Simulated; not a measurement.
## Fe: the effect of fixed moment

The system is Fe.

```xyz
2
Lattice="2.4342 0.0000 0.0000 -1.2171 2.1080 0.0000 0.0000 0.0000 3.8419" Properties=species:S:1:pos:R:3 pbc="T T T"
Fe    1.2171    0.7027    2.8815
Fe    0.0000    1.4054    0.9605
```

This isn't the form of Fe at room conditions, which is bcc.

Alike in all runs:

```yaml
Program: an electronic-structure code
Task: single point
Functional: PBEsol
Potentials_or_basis: built-in PAW
Cutoff: "420 eV (not typed: the program's choice for these potentials)"
k_mesh: 10 × 10 × 6
Occupations: fermi-dirac, width 0.05 eV
```

Q: One run gave: energy over the lowest run 839.2 meV/atom; pressure 67.8 GPa. Which fixed moment did it use?
A. 7.5
B. 3
C. 1.5
D. 6
E. 4.5

A: D.

| fixed moment | spin | starting moments | energy over the lowest run (meV/atom) | pressure (GPa) |
| --- | --- | --- | --- | --- |
| 0 | collinear spin, program default start | - | 0.0 | -1.3 |
| 1.5 | collinear spin, ferromagnetic start | [0.75, 0.75] μB | 80.6 | 4.2 |
| 3 | collinear spin, ferromagnetic start | [1.5, 1.5] μB | 271.2 | 18.8 |
| 4.5 | collinear spin, ferromagnetic start | [2.25, 2.25] μB | 448.3 | 39.2 |
| 6 | collinear spin, ferromagnetic start | [3.0, 3.0] μB | 839.2 | 67.8 |
| 7.5 | collinear spin, ferromagnetic start | [3.75, 3.75] μB | 2247.4 | 113.1 |
| 9 | collinear spin, ferromagnetic start | [4.5, 4.5] μB | 5359.5 | 182.8 |
| 12 | collinear spin, ferromagnetic start | [6.0, 6.0] μB | 14544.8 | 352.0 |

Caveats: the total moment is fixed, so each spin has its own Fermi level; the PAW data sets come from PBE, with cores solved anew for the run's functional, which leaves a small shift of forces and pressure; the thresholds are loose for stress; the pressure on the cell as given is tens of GPa (some runs).

Timing: 8 timed runs behind this (PBEsol single point; inputs of 2 atoms) took 1.8 to 2.6 s of wall time each (median 2.1 s), on 2 threads of Arm Neoverse V1. Launch command: `dft run input.yaml --threads 2 --pin off --max-ram 5632MiB --backend cpu --events-out ev --progress --plain --runs-dir out`. The hosts were shared, and the program was a development build.
